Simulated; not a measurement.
# ZnS: a relaxation

Aim: for ZnS, find the bulk's equilibrium cell.

Program: an electronic-structure code. Level of theory: DFT PBE+D3(BJ), scalar-relativistic, plane waves, PAW. These are calculated values, not measurements.

1 further run of the same task is left out (set aside as unsound or not needed).

**Measured values to compare with.**

A printed reference work, data compilation reports, for a bulk crystal of ZnS at 300 K: lattice constant c 6.2576 Å.

The runs below are set against these values where they give the same quantity.

### Step 1. The structure to begin with

The structure is hexagonal, space group P6_3mc (No. 186). The conventional cell has a = 3.811 Å, b = 3.811 Å, c = 6.234 Å, α = 90.00°, β = 90.00°, γ = 120.00°. Zn (site symmetry 3m) has 4 S at 2.31 to 2.40 Å as nearest neighbours. Around S (site symmetry 3m) lie 4 Zn at 2.31 to 2.40 Å.

As a file:

```cif
data_structure
_symmetry_space_group_name_H-M 'P 1'
_symmetry_Int_Tables_number 1
_cell_length_a 3.8110
_cell_length_b 3.8110
_cell_length_c 6.2340
_cell_angle_alpha 90.000
_cell_angle_beta 90.000
_cell_angle_gamma 120.000
_cell_volume 78.41
loop_
_atom_site_label
_atom_site_type_symbol
_atom_site_fract_x
_atom_site_fract_y
_atom_site_fract_z
_atom_site_occupancy
Zn1 Zn 0.33333 0.66667 0.00000 1
Zn2 Zn 0.66667 0.33333 0.50000 1
S1 S 0.33333 0.66667 0.38500 1
S2 S 0.66667 0.33333 0.88500 1
```

The structure comes from the Crystallography Open Database.

### Step 2. Probe: one point at the start

File input.yaml:

```yaml
crystal:
  lattice:
    - [3.8109987816, 0.0, 0.0]
    - [-1.9054993908, 3.3004217586, 0.0]
    - [0.0, 0.0, 6.234]
  atoms:
    - { symbol: Zn, position: [0.3333333333, 0.6666666667, 0.0] }
    - { symbol: Zn, position: [0.6666666667, 0.3333333333, 0.5] }
    - { symbol: S, position: [0.3333333333, 0.6666666667, 0.385] }
    - { symbol: S, position: [0.6666666667, 0.3333333333, 0.885] }
basis:
  ecutwfc: 420
kpoints:
  mp_grid: { grid: [6, 6, 4] }
hamiltonian:
  xc: pbe
  dispersion: d3bj
scf:
  occupations: { method: gaussian, width: 0.1 }
output:
  forces: true
  stress: true
  eigenvalues: true
```

The run is started by

```bash
$ dft run input.yaml --threads 4 --pin off --max-ram 10240MiB --backend cpu --events-out ev --progress --plain --runs-dir out
```

The log of the run, shortened:

```text
Warning: RAYON_NUM_THREADS=4 ignored (pool sized by the plan → 4); use --threads N
[...]
Pseudopotentials: kind: paw
Pseudopotential: Zn, paw, valence charge 12, recommended cutoff 420 eV (normal), Zn.paw
Pseudopotential: S, paw, valence charge 6, recommended cutoff 420 eV (normal), S.paw
Functional definition: PBE
[...]
Crystal: 4 atoms, lattice volume = 78.411 Å³
Basis set: ecut = 420 eV, 1521 PW (Γ), exchange–correlation on 54×54×90 points (8 copies of the dense FFT grid, shifted against one another)
Bands: 22, of which v1, the nominal top of the filled ones, is band 18 counted from 1 (17 counted from 0)
Symmetry: 12 space group operations
Space group: P63mc (ITA 186), of the structure as read, at distance tolerance 4.3e-5 Å
k-points: 21 of 144 (time reversal used)
[...]
SCF iter   1: F=—  HF=-8446.656307 eV  |F-HF|=—  |Δ(HF+E_count)|=         —  Δρ=4.70e-4  dr2=1.35e-4  ethr=1.77e-3  ⟨swp⟩=5.6  Hψ=2182  notcnv=0
[...]
SCF iter   6: F=-8446.656634 eV  HF=-8446.656634 eV  |F-HF|=5.14e-9  |Δ(HF+E_count)|=   2.37e-7  Δρ=1.21e-5  dr2=8.63e-8  ethr=2.78e-10  ⟨swp⟩=2.6  Hψ=1851  notcnv=0
[...]
SCF converged after 6 iterations
Free energy (F): -8446.656634 eV
[...]
E sigma→0 (E₀):  -8446.656634 eV
Fermi energy:    6.991135 eV
[...]
--- Forces (eV/Å), atoms counted from 1 ---
  atom   1  Zn    -0.00000000    -0.00000000     0.32384980
  atom   2  Zn     0.00000000     0.00000000     0.32384980
  atom   3  S      0.00000000    -0.00000000    -0.32385817
  atom   4  S     -0.00000000     0.00000000    -0.32385817
[...]
--- Stress (GPa, compression-positive) ---
        0.240124       0.000000      -0.000000
        0.000000       0.240124       0.000000
        0.000000       0.000000      -1.774733
  P = ⅓ Tr σ = -0.4315 GPa (-4.315 kbar)
--- Band table (eV; the first three rows and the last of 21) ---
  k-point 0: bands = ["-7.3293", "-6.4050", "-0.4997", "-0.4997", "-0.4351", "-0.4351", "-0.4265", "-0.0179", "-0.0179", "0.0620", "0.0620", "0.2205", "0.7014", "5.0099", "5.0099", "5.8564", "5.8564", "5.8671", "8.1144", "8.8585", "12.1428", "12.1428"]
[...]
```

Run time: 1.6 s. Hardware: 4 threads of Intel Xeon at 2.70GHz, shared host; peak memory 0.36 GiB.

Read-out: pressure -0.4 GPa, largest force 0.32 eV/Å, gap on this mesh 2.25 eV. By this gap the next run takes a mesh of 12×12×6 and a smearing of 0.02 eV.

### Step 3. Relaxing cell and atoms

Edit input.yaml of step 2 so:

```diff
@@ -13,3 +13,3 @@
 kpoints:
-  mp_grid: { grid: [6, 6, 4] }
+  mp_grid: { grid: [12, 12, 6] }
 hamiltonian:
@@ -18,3 +18,3 @@
 scf:
-  occupations: { method: gaussian, width: 0.1 }
+  occupations: { method: gaussian, width: 0.02 }
 output:
@@ -23 +23,10 @@
   eigenvalues: true
+  write_density: true
+  write_potential: true
+  elf: true
+  volumetric_format: npy
+relax:
+  adjacent_minimum: "off"
+  f_tol: 0.005
+  max_steps: 80
+  cell: { stress_tol: 0.05 }
```

The run is started by

```bash
$ dft run input.yaml --threads 4 --pin off --max-ram 10240MiB --backend cpu --events-out ev --progress --plain --runs-dir out
```

The log of the run, shortened:

```text
Warning: RAYON_NUM_THREADS=4 ignored (pool sized by the plan → 4); use --threads N
[...]
Pseudopotentials: kind: paw
Pseudopotential: Zn, paw, valence charge 12, recommended cutoff 420 eV (normal), Zn.paw
Pseudopotential: S, paw, valence charge 6, recommended cutoff 420 eV (normal), S.paw
Functional definition: PBE
[...]
Crystal: 4 atoms, lattice volume = 78.411 Å³
Basis set: ecut = 420 eV, 1521 PW (Γ), exchange–correlation on 54×54×90 points (8 copies of the dense FFT grid, shifted against one another)
Bands: 22, of which v1, the nominal top of the filled ones, is band 18 counted from 1 (17 counted from 0)
Symmetry: 12 space group operations
Space group: P63mc (ITA 186), of the structure as read, at distance tolerance 4.3e-5 Å
k-points: 76 of 864 (time reversal used)
[...]
--- Stress (GPa, compression-positive) ---
        0.038944       0.000000       0.000000
        0.000000       0.038944       0.000000
       -0.000000       0.000000       0.011601
  P = ⅓ Tr σ = 0.0298 GPa (0.298 kbar)
--- Band table (eV; the first three rows and the last of 76) ---
[... band rows left out ...]
[...]
--- Relaxed structure (4 steps of the walk, 4 accepted, 1 SCFs on fresh bases) ---
  F+E_penalty+E_count = -8446.68330474 eV   max|allowed force component| = 2.216e-5 eV/Å   (the final SCF, on the basis selected at the relaxed cell)
  cell:  # Å, volume = 77.7289 Å³
    - [3.7939427870975297, 0.0, 0.0]
    - [-1.8969713935487649, 3.2856508341311965, 0.0]
    - [0.0, 0.0, 6.23548936693746]
  atoms:
    - { symbol: Zn, position: [0.3333333333333333, 0.6666666666666666, 0.005612629211545577] }
    - { symbol: Zn, position: [0.6666666666666666, 0.3333333333333333, 0.5056126292115456] }
    - { symbol: S, position: [0.3333333333333333, 0.6666666666666666, 0.37938737078845447] }
    - { symbol: S, position: [0.6666666666666666, 0.3333333333333333, 0.8793873707884543] }
```

Wall time 30 s (4 threads of Intel Xeon at 2.70GHz, shared host); peak memory 0.48 GiB.

Step by step:

```csv
step,energy from step 1 (eV/cell),largest force component (eV/Å),pressure (GPa),volume (Å³)
1,0.0000,0.3225,-0.44,78.41
2,-0.0127,0.2331,-0.19,78.06
3,-0.0224,0.0786,-0.20,77.96
4,-0.0236,0.0000,0.03,77.73
5,-0.0233,0.0000,0.03,77.73
```

Step 1 is the start. Step 5 repeats the geometry before it on a plane-wave basis chosen anew for that cell, so its energy need not be comparable with the rows above.

|  | before | after | change |
| --- | --- | --- | --- |
| a (Å) | 3.811 | 3.794 | -0.4 % |
| b (Å) | 3.811 | 3.794 | -0.4 % |
| c (Å) | 6.234 | 6.235 | 0.0 % |
| volume (Å³/atom) | 19.60 | 19.43 | -0.9 % |
| shortest distance (Å) | 2.314 | 2.328 | +0.6 % |
| space group (0.01 Å) | P6_3mc | P6_3mc | same |

Forces and stress were held to the start's 12 operations: a distortion of lower symmetry was not tested.

Density in a lattice plane of the grid's cell (edges 3.79 and 6.24 Å, at 0.333 of the third edge), which holds Zn and S.

Ten even steps from ' ' (0.03 e/Å³) to '@' (35.62 e/Å³):
```
                            
                            
                            
                            
                            
                            
                            
                            
                ..==--      
                --@@##..    
                ..--::      
                            
                            
                            
                            
                            
                            
                            
                            
                            
```
Columns run along the first of these edges and rows up along the second, over one cell in 14 and 20 even steps from the bottom left corner. Atoms in the plane (fractional): Zn at (0.67, 0.51), S at (0.67, 0.88).

ELF in the same plane.

Ten even steps from '0' (0.00) to '9' (0.89):
```
52113699856898
62114798401699
63114798411698
52013689877898
31001479999986
10000246676653
10000122222221
11111111100111
23332211000011
35664221000012
57776421000012
67887522111123
67777532122124
56776431111123
35554310000012
12332100000000
11111100010000
11111123444321
21111256777764
31112479989986
```
Columns run along the first of these edges and rows up along the second, over one cell in 14 and 20 even steps from the bottom left corner. Atoms in the plane (fractional): Zn at (0.67, 0.51), S at (0.67, 0.88).

Both are smooth fields of the valence electrons: close to the nuclei they are not physical.

The highest ELF values outside the cores: 0.89 on the S–Zn line, 0.8 Å from S.

### Step 4. Results

| quantity | value |
| --- | --- |
| bulk: relaxed cell | a = 3.794 Å, b = 3.794 Å, c = 6.235 Å, α = 90.00°, β = 90.00°, γ = 120.00° |
| bulk: space group (0.01 Å) | P6_3mc (No. 186) |
| bulk: volume | 19.43 Å³/atom |

In words: The bulk cell shrank by 0.9 % in volume on relaxing. The start is a reported cell, which holds thermal expansion that this zero-temperature run lacks. A measured lattice constant c of ZnS is 6.2576 Å (300 K; a printed reference work, data compilation); the calculated 6.235 Å misses it by -0.4 %. That is the cell relaxed with PBE+D3(BJ), without thermal expansion or zero-point motion.
